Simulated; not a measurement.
## Y2C: course of a relaxation

Theory: DFT PBE, scalar-relativistic, plane waves, PAW. (420 eV cutoff, 12×12×2 k-mesh, Gaussian smearing of 0.10 eV, no spin polarisation)

What was changed: biaxial strain in the a-b plane, c and atoms relaxed: -4.0 %.

Input:

```yaml
crystal:
  lattice:
    - [3.4627479078, 0.0, 0.0]
    - [-1.7313739539, 2.998827655, 0.0]
    - [0.0, 0.0, 18.8597535284]
  atoms:
    - { symbol: "Y", position: [0.0, 0.0, 0.7398662838] }
    - { symbol: "Y", position: [0.3333333333, 0.6666666667, 0.9268003829] }
    - { symbol: "Y", position: [0.6666666667, 0.3333333333, 0.0731996171] }
    - { symbol: "Y", position: [0.0, 0.0, 0.2601337162] }
    - { symbol: "Y", position: [0.3333333333, 0.6666666667, 0.4065329504] }
    - { symbol: "Y", position: [0.6666666667, 0.3333333333, 0.5934670496] }
    - { symbol: C, position: [0.0, 0.0, 0.0] }
    - { symbol: C, position: [0.6666666667, 0.3333333333, 0.3333333333] }
    - { symbol: C, position: [0.3333333333, 0.6666666667, 0.6666666667] }
basis:
  ecutwfc: 420
kpoints:
  mp_grid: { grid: [12, 12, 2] }
hamiltonian:
  xc: pbe
scf:
  occupations: { method: gaussian, width: 0.1 }
output:
  forces: true
  stress: true
  eigenvalues: true
relax:
  adjacent_minimum: "off"
  f_tol: 0.008
  max_steps: 40
  cell: { stress_tol: 0.05, fix: [a, b, gamma] }
```

F is the free energy. Steps run on the plane waves of an earlier cell, but the last one, and at times one on the way, on a freshly chosen basis, so a repeated geometry can differ a little in energy. The held parts of the cell keep their stress, so P needn't end at zero.

At step 2 the energy rises: a step can overshoot before the optimiser corrects it.

Steps:

```csv
step,F − F(1) (eV),largest force component (eV/Å),V (Å³/atom),P (GPa)
1,0.0000,0.127,21.760,4.72
2,0.0318,0.393,21.293,7.32
3,-0.0067,0.022,21.587,5.44
4,-0.0067,0.000,21.607,5.44
5,-0.0061,0.000,21.607,5.44
```

Relaxed structure:

```yaml
crystal:
  lattice:
    - [3.46275, 0.00000, 0.00000]
    - [-1.73137, 2.99883, 0.00000]
    - [0.00000, 0.00000, 18.72695]
  atoms:
    - { symbol: Y, position: [0.00000, 0.00000, 0.73989] }
    - { symbol: Y, position: [0.33333, 0.66667, 0.92678] }
    - { symbol: Y, position: [0.66667, 0.33333, 0.07322] }
    - { symbol: Y, position: [0.00000, 0.00000, 0.26011] }
    - { symbol: Y, position: [0.33333, 0.66667, 0.40655] }
    - { symbol: Y, position: [0.66667, 0.33333, 0.59345] }
    - { symbol: C, position: [0.00000, 0.00000, 0.00000] }
    - { symbol: C, position: [0.66667, 0.33333, 0.33333] }
    - { symbol: C, position: [0.33333, 0.66667, 0.66667] }
```

The structure is trigonal, space group R-3m (No. 166). The conventional cell has a = 3.463 Å, b = 3.463 Å, c = 18.727 Å, α = 90.00°, β = 90.00°, γ = 120.00°. Around Y (site symmetry 3m) lie 3 C at 2.42 Å. C (site symmetry -3m) has 6 Y at 2.42 Å as nearest neighbours.

The run converged. The run took roughly 2.8 core-minutes.